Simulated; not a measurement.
# LaCo2B2 (I4/mmm): equation of state

The task here is to estimate one member of a computed series from the others.

The COD entry's cell or inner coordinates are ideal or old and differ from later refinements, so a difference from it is no clean test against experiment.

Computed with an electronic-structure code (DFT PBE, scalar-relativistic, plane waves, PAW, unless a step's input says otherwise).

Spin polarisation is switched off on purpose; where the compound carries moments, volume, stiffness and gap are then not the real material's.

## The starting structure

The structure is tetragonal, space group I4/mmm (No. 139). Conventional cell: a = 3.597 Å, b = 3.597 Å, c = 10.269 Å, α = 90.00°, β = 90.00°, γ = 90.00°. Around La (site symmetry 4/mmm) lie 10 B at 3.07 to 3.42 Å and 8 Co at 3.13 Å. Around Co (site symmetry -4m2) lie 4 B at 1.99 Å. Around B (site symmetry 4mm) lie 4 Co at 1.99 Å.

Structure file:

```
CELL_PARAMETERS angstrom
-1.79860 1.79860 5.13429
1.79860 -1.79860 5.13429
1.79860 1.79860 -5.13429
ATOMIC_POSITIONS crystal
La 0.00000 0.00000 0.00000
Co 0.75000 0.25000 0.50000
Co 0.25000 0.75000 0.50000
B 0.33276 0.33276 0.00000
B 0.66724 0.66724 0.00000
```

An earlier run at PBE left this cell at 13.287 Å³/atom and 0.01 GPa (16×16×16 mesh).

Volume factors to run: 0.980, 1.020, 0.960, 1.040.

Set-up of the first run:

Contents of input.yaml:

```yaml
crystal:
  lattice:
    - [-1.7865300105, 1.7865300105, 5.0998261139]
    - [1.7865300105, -1.7865300105, 5.0998261139]
    - [1.7865300105, 1.7865300105, -5.0998261139]
  atoms:
    - { symbol: La, position: [0.0, 0.0, 0.0] }
    - { symbol: Co, position: [0.75, 0.25, 0.5] }
    - { symbol: Co, position: [0.25, 0.75, 0.5] }
    - { symbol: B, position: [0.3327637157, 0.3327637157, 0.0] }
    - { symbol: B, position: [0.6672362843, 0.6672362843, 0.0] }
basis:
  ecutwfc: 420
  ecutrho_ratio: 4
kpoints:
  mp_grid: { grid: [16, 16, 16] }
hamiltonian:
  xc: pbe
scf:
  occupations: { method: gaussian, width: 0.05 }
output:
  forces: true
  stress: true
  eigenvalues: true
relax:
  f_tol: 0.01
  max_steps: 40
  cell: { stress_tol: 0.1, fix: [volume] }
```

Launch:

```console
$ dft run input.yaml --threads 1 --pin off --max-ram 2560MiB --backend cpu --events-out ev --progress --plain --runs-dir out
```

Steps of the session up to this table: At 0.980 of the relaxed volume; At 1.020 of the relaxed volume; Volume × 0.960; At 1.040 of the relaxed volume.

One of the session's tables, all rows but one given; the rest of the session is left out.

It belongs to the step «The fit». 

```
volume (Å³/atom)  energy (meV/atom)  pressure (GPa)
          12.756               9.43            5.88
          13.022                  ?               ?
          13.287               0.00            0.01
          13.553               2.09           -2.49
          13.819               8.14           -4.76
```

Q: Estimate the row for volume (Å³/atom) = 13.022 from the others.

Worked estimate for «energy (meV/atom)». A straight line through the neighbours (12.756, 9.43) and (13.287, 0.00) gives 9.43 + (0.00 − 9.43) × (13.022 − 12.756) / (13.287 − 12.756) = 4.71; a parabola fitted to 3 rows on both sides gives 2.44.

The run gave: energy (meV/atom): 2.29; pressure (GPa): 2.81. In «energy (meV/atom)» the line misses by +2.42 and the parabola by +0.15.

Run times: 5 of the runs behind this (inputs of 5 atoms) needed 2.7 to 3.7 min of wall time each (median 3.2 min), on one thread of Intel Xeon at 2.7 GHz. The hosts were shared, so the times are rough. The program was a development build.
